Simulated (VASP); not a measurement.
# TlCl (Pm-3m) in VASP: a series of runs

One crystal, TlCl, is run at these levels: r2SCAN, LDA, PBE+D3(BJ); tasks: electron localisation function, single point, relaxation of cell and atoms.

Program: VASP 6.6.1. These are calculated values, not measurements. Logs are shortened: lines on timing, memory, paths and dates and some standing lists are left out, and cuts for length are marked.

## 1. The crystal as given

Symmetry: Pm-3m, No. 221, cubic system. Conventional cell: a = 3.834 Å, b = 3.834 Å, c = 3.834 Å, α = 90.00°, β = 90.00°, γ = 90.00°. Around Tl (site symmetry m-3m) lie 8 Cl at 3.32 Å. Around Cl (site symmetry m-3m) lie 8 Tl at 3.32 Å.

## 2. Electron localisation function, r2SCAN

Input file INCAR:

```
  PREC = Normal
  ENCUT = 700
  EDIFF = 1E-6
  ISMEAR = -1
  SIGMA = 0.05
  LREAL = F
  LASPH = T
  NELM = 100
  ALGO = Normal
  ISIF = 2
  LWAVE = F
  LCHARG = T
  METAGGA = R2SCAN
  LMIXTAU = T
  LELF = T
```

Input file KPOINTS:

```
Automatic mesh
0
Gamma
  2 2 2
```

Input file POSCAR:

```
TlCl
1.0
    3.8340000000      0.0000000000      0.0000000000
    0.0000000000      3.8340000000      0.0000000000
    0.0000000000      0.0000000000      3.8340000000
Tl Cl
1 1
Direct
    0.0000000000      0.0000000000      0.0000000000
    0.5000000000      0.5000000000      0.5000000000
```

Potentials or basis: VASP PAW PBE potentials, release 64 (Tl_d_GW, Cl_GW).

Run with:

```bash
$ cat potpaw_PBE.64/Tl_d_GW/POTCAR potpaw_PBE.64/Cl_GW/POTCAR > POTCAR
$ mpirun -np 1 vasp_std > vasp.out
```

OUTCAR:

```text
PREC = Normal
   ENCUT = 700
   EDIFF = 1E-6
   ISMEAR = -1
   LREAL = F
   LASPH = T
   NELM = 100
   ISIF = 2
   METAGGA = R2SCAN

 ion  position               nearest neighbor table
   1  0.000  0.000  0.000-
   2  0.500  0.500  0.500-

  LATTYP: Found a simple cubic cell.
 ALAT       =     3.8340000000

  Lattice vectors:

 A1 = (   3.8340000000,   0.0000000000,   0.0000000000)
 A2 = (   0.0000000000,   3.8340000000,   0.0000000000)
 A3 = (   0.0000000000,   0.0000000000,   3.8340000000)

Analysis of symmetry for initial positions (statically):
=====================================================================
 Subroutine PRICEL returns:
 Original cell was already a primitive cell.

 Routine SETGRP: Setting up the symmetry group for a
 simple cubic supercell.

 Subroutine GETGRP returns: Found 48 space group operations
 (whereof 48 operations were pure point group operations)
 out of a pool of 48 trial point group operations.

The static configuration has the point symmetry O_h .

Analysis of symmetry for dynamics (positions and initial velocities):
=====================================================================
 Subroutine PRICEL returns:
 Original cell was already a primitive cell.

 Routine SETGRP: Setting up the symmetry group for a
 simple cubic supercell.

 Subroutine GETGRP returns: Found 48 space group operations
 (whereof 48 operations were pure point group operations)
 out of a pool of 48 trial point group operations.

The dynamic configuration has the point symmetry O_h .

 Subroutine INISYM returns: Found 48 space group operations
 (whereof 48 operations are pure point group operations),
 and found     1 'primitive' translations

----------------------------------------------------------------------------------------

                                     Primitive cell

  volume of cell :      56.3581

  direct lattice vectors                    reciprocal lattice vectors
     3.834000000  0.000000000  0.000000000     0.260824204  0.000000000  0.000000000
     0.000000000  3.834000000  0.000000000     0.000000000  0.260824204  0.000000000
     0.000000000  0.000000000  3.834000000     0.000000000  0.000000000  0.260824204

  length of vectors
     3.834000000  3.834000000  3.834000000     0.260824204  0.260824204  0.260824204

  position of ions in fractional coordinates (direct lattice)
     0.000000000  0.000000000  0.000000000
     0.500000000  0.500000000  0.500000000

  ion indices of the primitive-cell ions
   primitive index   ion index
                 1           1
                 2           2

----------------------------------------------------------------------------------------

 KPOINTS: Automatic mesh

Automatic generation of k-mesh.
 Grid dimensions read from file:
 generate k-points for:    2    2    2

 Generating k-lattice:

  Cartesian coordinates                     Fractional coordinates (reciprocal lattice)
     0.130412102  0.000000000  0.000000000     0.500000000  0.000000000  0.000000000
     0.000000000  0.130412102  0.000000000     0.000000000  0.500000000  0.000000000
     0.000000000  0.000000000  0.130412102     0.000000000  0.000000000  0.500000000

  Length of vectors
     0.130412102  0.130412102  0.130412102

  Shift w.r.t. Gamma in fractional coordinates (k-lattice)
     0.000000000  0.000000000  0.000000000

 Subroutine IBZKPT returns following result:
 ===========================================

 Found      4 irreducible k-points:

 Following reciprocal coordinates:
            Coordinates               Weight
  0.000000  0.000000  0.000000      1.000000
  0.500000  0.000000  0.000000      3.000000
  0.500000  0.500000  0.000000      3.000000
  0.500000  0.500000  0.500000      1.000000
   k-points           NKPTS =      4   k-points in BZ     NKDIM =      4   number of bands    NBANDS=     15
   number of dos      NEDOS =    301   number of ions     NIONS =      2
   total plane-waves  NPLWV =  21952
   dimension x,y,z NGX =    28 NGY =   28 NGZ =   28
   dimension x,y,z NGXF=    56 NGYF=   56 NGZF=   56
   ions per type =               1   1
   NGX,Y,Z   is equivalent  to a cutoff of  12.14, 12.14, 12.14 a.u.
   NGXF,Y,Z  is equivalent  to a cutoff of  24.28, 24.28, 24.28 a.u.
 SYSTEM =  unknown system
   PREC   = normal    normal or accurate (medium, high low for compatibility)
   ISTART =      0    job   : 0-new  1-cont  2-samecut
   ICHARG =      2    charge: 1-file 2-atom 10-const
   ISPIN  =      1    spin polarized calculation?
   LNONCOLLINEAR =      F non collinear calculations
   LSORBIT =      F    spin-orbit coupling
   LASPH  =      T    aspherical Exc in radial PAW
   ENCUT  =  700.0 eV  51.45 Ry    7.17 a.u.   8.27  8.27  8.27*2*pi/ulx,y,z
   NELM   =    100;   NELMIN=  2; NELMDL= -5     # of ELM steps
   EDIFF  = 0.1E-05   stopping-criterion for ELM
   LREAL  =      F    real-space projection
   EDIFFG = 0.1E-04   stopping-criterion for IOM
   NSW    =      0    number of steps for IOM
   IBRION =     -1    ionic relax: 0-MD 1-quasi-New 2-CG
   NFREE  =      0    steps in history (QN), initial steepest desc. (CG)
   ISIF   =      2    stress and relaxation
   ISYM   =      2    0-nonsym 1-usesym 2-fastsym
   POTIM  = 0.5000    time-step for ionic-motion
   TEBEG  =    0.0;   TEEND  =   0.0 temperature during run
   PSTRESS=    0.0 pullay stress
   NELECT =      22.0000    total number of electrons
   NUPDOWN=      -1.0000    fix difference up-down
   EMIN   =  10.00;   EMAX   =-10.00  energy-range for DOS
   EFERMI =   0.00;   METHOD = LEGACY
   ISMEAR =    -1;   SIGMA  =   0.05  broadening in eV -4-tet -1-fermi 0-gaus
   EFERMI_NEDOS =   21; number of points for ismear=-14 and -15
   IALGO  =     38    algorithm
   IMIX   =      4    mixing-type and parameters
     AMIX     =   0.40;   BMIX     =  1.00
     AMIX_MAG =   1.60;   BMIX_MAG =  1.00
  volume/ion in A,a.u.               =      28.18       190.16
  Fermi-wavevector in a.u.,A,eV,Ry     =   1.196457  2.260975 19.476854  1.431508
  Thomas-Fermi vector in A             =   2.332396
   LORBIT       =      0    0 simple, 1 ext, 2 COOP (PROOUT), +10 PAW based schemes
   METAGGA = R2SCAN    functional components
   LHFCALC =     F    Hartree Fock is set to
   AEXX    =    0.0000 exact exchange contribution
   IVDW    =     0    specifies the selected vdW correction
   LEPSILON=     F    determine dielectric tensor
   LRPA    =     F    only Hartree local field effects (RPA)
 non-spin polarized calculation
  energy-cutoff  :      700.00
  volume of cell :       56.36
 maximum number of plane-waves:      2392
   NGX = 17   NGY = 17   NGZ = 17

 number of electron      21.9999988 magnetization

 Free energy of the ion-electron system (eV)
  ---------------------------------------------------
  ext. energy  EPLUGINS =         0.00000000
  ---------------------------------------------------
  free energy    TOTEN  =       -61.11034117 eV

  energy without entropy =      -61.11034117  energy(sigma->0) =      -61.11034117

 E-fermi :   1.9723     XC(G=0):  -9.6794

 val. band max:        0.7188780559   @ k =   0.5000   0.0000   0.0000
 cond. band min:       3.1383961792   @ k =   0.5000   0.0000   0.0000
 fundamental gap:      2.4195181233
 Fermi energy:         1.9722966403

 k-point     1 :       0.0000    0.0000    0.0000
  band No.  band energies     occupation
      1    -126.9758      2.00000
      2     -13.6214      2.00000
      3      -9.6760      2.00000
      4      -9.6760      2.00000
      5      -9.4220      2.00000
      6      -9.4220      2.00000
      7      -9.4220      2.00000
      8      -3.8878      2.00000
      9      -0.8481      2.00000
     10      -0.8481      2.00000
     11      -0.8481      2.00000
     12       8.9728      0.00000
     13       8.9728      0.00000
     14       8.9762      0.00000
     15       8.9762      0.00000

 k-point     2 :       0.5000    0.0000    0.0000
  band No.  band energies     occupation
      1    -126.9758      2.00000
      2     -13.3640      2.00000
      3      -9.6621      2.00000
      4      -9.5054      2.00000
      5      -9.5020      2.00000
      6      -9.5020      2.00000
      7      -9.4146      2.00000
      8      -4.8636      2.00000
      9      -0.4080      2.00000
     10      -0.4080      2.00000
     11       0.7189      2.00000
     12       3.1384      0.00000
     13       7.6496      0.00000
     14       7.6496      0.00000
     15       9.9342      0.00000

 k-point     3 :       0.5000    0.5000    0.0000
  band No.  band energies     occupation
      1    -126.9758      2.00000
      2     -13.2542      2.00000
      3      -9.5786      2.00000
      4      -9.4797      2.00000
      5      -9.4797      2.00000
      6      -9.4384      2.00000
      7      -9.3640      2.00000
      8      -2.7331      2.00000
      9      -2.3352      2.00000
     10      -2.3352      2.00000
     11      -0.3630      2.00000
     12       5.9580      0.00000
     13       5.9580      0.00000
     14       9.5763      0.00000
     15       9.6962      0.00000

 k-point     4 :       0.5000    0.5000    0.5000
  band No.  band energies     occupation
      1    -126.9757      2.00000
      2     -13.0509      2.00000
      3      -9.6010      2.00000
      4      -9.6010      2.00000
      5      -9.6010      2.00000
      6      -9.3601      2.00000
      7      -9.3601      2.00000
      8      -1.5335      2.00000
      9      -1.3642      2.00000
     10      -1.3642      2.00000
     11      -1.3642      2.00000
     12       3.5251      0.00000
     13       3.5251      0.00000
     14       3.5251      0.00000
     15      14.4171      0.00000

------------------------ aborting loop because EDIFF is reached ----------------------------------------

  FORCE on cell =-STRESS in cart. coord.  units (eV):
  Direction    XX          YY          ZZ          XY          YZ          ZX
  --------------------------------------------------------------------------------------
  -------------------------------------------------------------------------------------
  Total        1.0584960      1.0584960      1.0584960      0.0000000      0.0000000     -0.0000000
  in kB       30.0914740     30.0914740     30.0914740      0.0000000      0.0000000     -0.0000000
  external PRESSURE =      30.0914740 kB  Pullay stress =       0.0000000 kB

 VOLUME and BASIS-vectors are now :
 -----------------------------------------------------------------------------
  energy-cutoff  :      700.00
  volume of cell :       56.36
      direct lattice vectors                 reciprocal lattice vectors
     3.834000000  0.000000000  0.000000000     0.260824204  0.000000000  0.000000000
     0.000000000  3.834000000  0.000000000     0.000000000  0.260824204  0.000000000
     0.000000000  0.000000000  3.834000000     0.000000000  0.000000000  0.260824204

 POSITION                                       TOTAL-FORCE (eV/Angst)
 -----------------------------------------------------------------------------------
      0.00000      0.00000      0.00000         0.000000      0.000000      0.000000
      1.91700      1.91700      1.91700         0.000000      0.000000      0.000000
 -----------------------------------------------------------------------------------
    total drift:                               -0.000000      0.000000      0.000000

  FREE ENERGIE OF THE ION-ELECTRON SYSTEM (eV)
  ---------------------------------------------------
  free  energy   TOTEN  =       -61.1103411696 eV

  energy  without entropy=      -61.1103411695  energy(sigma->0) =      -61.11034117
```

Wall time 24 s (1 thread of Intel Xeon Platinum 8488C (Sapphire Rapids), shared host); peak memory 0.17 GiB.

The run converged, but some of its settings lie outside the range that counts as converged (typed here: k = 2 × 2 × 2; PREC = Normal; ENCUT = 700), so its numbers aren't taken as properties of the crystal.

What came out:

```yaml
Free_energy: -61.1103 eV
Pressure: 3.0 GPa
Band_gap_on_the_k_mesh: 2.42 eV, direct
```

Caveat: the k mesh is coarse (spacing up to 0.82 Å⁻¹), so the values aren't converged; the PAW data sets were made with another functional, which shifts forces and pressure a little; spin-orbit coupling is left out, which as a rule narrows the gap of such compounds by several tenths of an eV.

## 3. Single point, LDA

Input file INCAR:

```
  PREC = Accurate
  ENCUT = 550
  EDIFF = 1E-7
  ISMEAR = 0
  SIGMA = 0.1
  LREAL = F
  LASPH = T
  NELM = 60
  ALGO = Fast
  ISIF = 2
  LWAVE = F
  LCHARG = F
  GGA = CA
```

Input file KPOINTS:

```
regular mesh
0
Gamma
  7 7 7
```

Input file POSCAR:

```
TlCl
3.834
    1.000000000000      0.000000000000      0.000000000000
    0.000000000000      1.000000000000      0.000000000000
    0.000000000000      0.000000000000      1.000000000000
Tl Cl
1 1
Direct
    0.0000000000      0.0000000000      0.0000000000
    0.5000000000      0.5000000000      0.5000000000
```

Potentials or basis: VASP PAW LDA potentials, release 64 (Tl_d_GW, Cl_GW).

Run with:

```bash
$ cat potpaw_LDA.64/Tl_d_GW/POTCAR potpaw_LDA.64/Cl_GW/POTCAR > POTCAR
$ mpirun -np 1 vasp_std > vasp.out
```

Wall time 12 s (1 thread of Intel Xeon 6975P-C (Granite Rapids), shared host); peak memory 0.17 GiB.

The run converged. Its results:

- Free energy: -6.9480 eV
- Pressure: -3.2 GPa
- Band gap on the k mesh: 2.34 eV, direct

Levels at points of the mesh, in eV from the valence-band top:
```csv
k point,band 8,band 9,band 10,band 11,band 12,band 13,band 14,band 15
"(0.00, 0.00, 0.00)",-4.49,-1.35,-1.35,-1.35,7.75,7.75,7.83,7.83
```

Caveat: spin-orbit coupling is left out, which as a rule narrows the gap of such compounds by several tenths of an eV; an odd mesh through Γ misses points on the zone boundary, where band edges often lie.

## 4. Single point, LDA

Input file run.py:

```python
from ase.calculators.vasp import Vasp
from ase.dft.bandgap import bandgap
from ase.io import read

atoms = read('TlCl.xyz')
calc = Vasp(
    directory='calc',
    xc='lda',
    pp='LDA',
    setups='gw',
    prec='Accurate',
    encut=550,
    ediff=1e-06,
    ismear=0,
    sigma=0.1,
    lreal=False,
    lasph=True,
    nelm=60,
    algo='Normal',
    isif=2,
    lwave=False,
    lcharg=True,
    lelf=True,
    lvhar=True,
    kpts=[7, 7, 7],
    gamma=True,
    nbands=18,
)
atoms.calc = calc

print('energy (eV):', atoms.get_potential_energy())
print('free energy (eV):', atoms.get_potential_energy(force_consistent=True))
print('forces (eV/A):')
print(atoms.get_forces())
print('stress (eV/A^3, Voigt):', atoms.get_stress())
print('Fermi level (eV):', calc.get_fermi_level())
gap, top, bottom = bandgap(calc)
print('band gap (eV):', gap, 'from (spin, k, band)', top, 'to', bottom)
```

Input file TlCl.xyz:

```xyz
2
Lattice="3.8340000000 0.0000000000 0.0000000000 0.0000000000 3.8340000000 0.0000000000 0.0000000000 0.0000000000 3.8340000000" Properties=species:S:1:pos:R:3 pbc="T T T"
Tl     0.0000000000      0.0000000000      0.0000000000
Cl     1.9170000000      1.9170000000      1.9170000000
```

Run with:

```bash
$ python run.py
```

Run time: 12 s. Hardware: 1 thread of Intel Xeon 6975P-C (Granite Rapids), shared host; peak memory 0.17 GiB.

Results (log left out):

```yaml
Free_energy: -6.9480 eV
Pressure: -3.2 GPa
Band_gap_on_the_k_mesh: 2.34 eV, direct
```

Levels at points of the mesh, in eV from the valence-band top:
| k point | band 8 | band 9 | band 10 | band 11 | band 12 | band 13 | band 14 | band 15 |
| --- | --- | --- | --- | --- | --- | --- | --- | --- |
| (0.00, 0.00, 0.00) | -4.49 | -1.35 | -1.35 | -1.35 | 7.75 | 7.75 | 7.83 | 7.83 |

Caveat: spin-orbit coupling is left out, which as a rule narrows the gap of such compounds by several tenths of an eV; an odd mesh through Γ misses points on the zone boundary, where band edges often lie.

## 5. Relaxation of cell and atoms, PBE+D3(BJ)

Input file run.py:

```python
from ase.calculators.vasp import Vasp
from ase.filters import UnitCellFilter
from ase.io import read
from ase.optimize import LBFGS

atoms = read('TlCl.xyz')
calc = Vasp(
    directory='calc',
    xc='pbe',
    pp='PBE',
    setups='minimal',
    pp_version='54',
    prec='Accurate',
    encut=580,
    ediff=1e-06,
    ismear=-5,
    sigma=0.05,
    lreal=False,
    lasph=True,
    nelm=60,
    algo='Fast',
    isif=2,
    lwave=False,
    lcharg=False,
    ivdw=12,
    kpts=[7, 7, 7],
    gamma=True,
)
atoms.calc = calc
opt = LBFGS(UnitCellFilter(atoms), trajectory='relax.traj')
converged = opt.run(fmax=0.01, steps=40)
print('converged:', converged)

print('energy (eV):', atoms.get_potential_energy())
print('free energy (eV):', atoms.get_potential_energy(force_consistent=True))
print('forces (eV/A):')
print(atoms.get_forces())
print('stress (eV/A^3, Voigt):', atoms.get_stress())
print('Fermi level (eV):', calc.get_fermi_level())
print('cell (A, degrees):', atoms.cell.cellpar())
print('volume (A^3):', atoms.get_volume())
print('scaled positions:')
print(atoms.get_scaled_positions())
```

TlCl.xyz is that of step 4.

Potentials or basis: VASP PAW PBE potentials, release 54 (Tl, Cl).

Run with:

```bash
$ python run.py
```

It took 41 s on 1 thread of Intel Xeon 6975P-C (Granite Rapids), shared host; peak memory 0.18 GiB.

It converged, with:

```yaml
Free_energy: -6.5731 eV
Relaxed_volume: 28.35 Å³/atom
Relaxed_cell: a = 3.842 Å, b = 3.842 Å, c = 3.842 Å, α = 90.00°, β = 90.00°, γ = 90.00°
Space_group_after_relaxing_to_0.05_Å: Pm-3m (No. 221)
Energy_gained_by_relaxing: -0.1 meV/atom
Ionic_steps: 6
Pressure_after_relaxing: 0.0 GPa
Band_gap_on_the_k_mesh: 2.55 eV, direct
Dispersion_energy_per_atom: -0.254 eV
```

Step by step:
```tsv
step	energy change (eV)	largest force (eV/Å)	pressure (GPa)	volume (Å³)
1	0.0000	0.0000	-0.16	56.36
2	0.0000	0.0000	-0.17	56.32
3	-0.0037	0.0000	1.35	57.76
4	0.0001	0.0000	-0.11	56.48
5	0.0002	0.0000	-0.06	56.57
6	0.0002	0.0000	0.00	56.69
```

Final structure:
```yaml
crystal:
  lattice:
    - [3.84152, 0.00000, 0.00000]
    - [0.00000, 3.84152, 0.00000]
    - [0.00000, 0.00000, 3.84152]
  atoms:
    - { symbol: Tl, position: [0.00000, 0.00000, 0.00000] }
    - { symbol: Cl, position: [0.50000, 0.50000, 0.50000] }
```

Levels at points of the mesh, in eV from the valence-band top:
| k point | band 2 | band 3 | band 4 | band 5 | band 6 | band 7 | band 8 | band 9 |
| --- | --- | --- | --- | --- | --- | --- | --- | --- |
| (0.00, 0.00, 0.00) | -4.39 | -1.32 | -1.32 | -1.32 | 7.76 | 7.76 | 7.93 | 7.93 |

Caveat: spin-orbit coupling is left out, which as a rule narrows the gap of such compounds by several tenths of an eV; an odd mesh through Γ misses points on the zone boundary, where band edges often lie. Zero-point motion and thermal expansion aren't in these numbers.

## 6. For comparison

An earlier run on the cell as given: functional PBE; potentials or basis VASP PAW PBE potentials, release 64 (Tl_d, Cl); cutoff 520 eV; k mesh 7 × 7 × 7; occupations fermi-dirac, width 0.05 eV; no spin polarisation.

- Pressure: 1.2 GPa
- Band gap on the k mesh: 2.54 eV, direct

## 7. Overview

```tsv
task	level	potentials or basis	cell	cutoff (eV)	smearing	optimiser	gap on the mesh (eV)	pressure (GPa)
single point	LDA	VASP PAW LDA potentials, release 64 (Tl_d_GW, Cl_GW)	as given	550	gaussian 0.1 eV	-	2.34	-3.2
relaxation of cell and atoms	PBE+D3(BJ)	VASP PAW PBE potentials, release 54 (Tl, Cl)	relaxed	580	tetrahedron	LBFGS	2.55	0.0
single point	PBE	VASP PAW PBE potentials, release 64 (Tl_d, Cl)	as given	520	fermi-dirac 0.05 eV	-	2.54	1.2
```

Alike in all rows: no spin polarisation; k mesh 7 × 7 × 7.

Caveats: spin-orbit coupling is left out, which as a rule narrows the gap of such compounds by several tenths of an eV; an odd mesh through Γ misses points on the zone boundary, where band edges often lie.

Total energies depend on the potentials used, so only differences within one code and one set of settings carry meaning.
